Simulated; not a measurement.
**Telling polymorphs of RbHSeO4 apart by Rb-85**

Computed with an electronic-structure code: DFT, PBE, plane waves and PAW, scalar-relativistic, 420 eV cutoff. Q(Rb-85) = 276.0 mb, I = 5/2. The cells come from the Materials Project (computed, not necessarily observed phases), with the atoms as given. Calculated pressures reach 3 GPa in size and forces 0.4 eV/Å in them. Spin–orbit coupling is left out.

Q: Rank the structures by their largest Rb-85 |C_Q|, smallest first.
A.
RbHSeO4
```cif
data_RbHSeO4
_symmetry_space_group_name_H-M 'P2_12_12_1'
_symmetry_Int_Tables_number 19
_cell_length_a 4.5688
_cell_length_b 7.4775
_cell_length_c 12.8528
_cell_angle_alpha 90.000
_cell_angle_beta 90.000
_cell_angle_gamma 90.000
loop_
_atom_site_label
_atom_site_type_symbol
_atom_site_symmetry_multiplicity
_atom_site_Wyckoff_symbol
_atom_site_fract_x
_atom_site_fract_y
_atom_site_fract_z
Rb Rb 4 a 0.8201 0.4497 0.8783
H H 4 a 0.2777 0.8251 0.8864
Se Se 4 a 0.7312 0.9601 0.8743
O13 O 4 a 0.5797 0.0740 0.7807
O17 O 4 a 0.8437 0.0827 0.9715
O21 O 4 a 0.9881 0.8242 0.8298
O25 O 4 a 0.4696 0.8180 0.9282
```
B.
RbHSeO4
Space group P1 (No. 1). a = 4.593 Å, b = 7.500 Å, c = 10.522 Å, α = 69.16°, β = 78.05°, γ = 89.46°
| atom | site | symmetry | x | y | z |
| --- | --- | --- | --- | --- | --- |
| Rb | 1a | 1 | 0.0021 | 0.5088 | 0.0005 |
| Rb | 1a | 1 | 0.5743 | 0.0806 | 0.6700 |
| Rb | 1a | 1 | 0.4256 | 0.7491 | 0.3295 |
| H | 1a | 1 | 0.5440 | 0.1259 | 0.0076 |
| H | 1a | 1 | 0.1420 | 0.4475 | 0.6852 |
| H | 1a | 1 | 0.8576 | 0.1313 | 0.3160 |
| Se | 1a | 1 | 0.0104 | 0.9995 | 0.9971 |
| Se | 1a | 1 | 0.6992 | 0.5921 | 0.6648 |
| Se | 1a | 1 | 0.2984 | 0.2563 | 0.3350 |
| O | 1a | 1 | 0.2935 | 0.1638 | 0.9368 |
| O | 1a | 1 | 0.7121 | 0.1095 | 0.0624 |
| O | 1a | 1 | 0.9349 | 0.9405 | 0.8719 |
| O | 1a | 1 | 0.0529 | 0.8146 | 0.1306 |
| O | 1a | 1 | 0.4671 | 0.4842 | 0.6094 |
| O | 1a | 1 | 0.5327 | 0.0921 | 0.3908 |
| O | 1a | 1 | 0.9063 | 0.7642 | 0.5358 |
| O | 1a | 1 | 0.0898 | 0.3019 | 0.4638 |
| O | 1a | 1 | 0.9243 | 0.4141 | 0.7396 |
| O | 1a | 1 | 0.0755 | 0.1526 | 0.2612 |
| O | 1a | 1 | 0.5299 | 0.6552 | 0.7930 |
| O | 1a | 1 | 0.4653 | 0.4456 | 0.2064 |

A: A (16.0 MHz), B (20.1 MHz).

Run times: of two timed runs behind this (inputs of 21 to 28 atoms), the shorter took 76 s of wall time and the longer 77 s, on one thread of Arm Neoverse V2 or Intel Xeon Platinum 8488C (Sapphire Rapids). Launch command: `dft run input.yaml --threads 1 --pin off --max-ram 2560MiB --backend cpu --events-out ev --progress --plain --runs-dir out`. The hosts were shared, so the times are rough. The program was a development build.
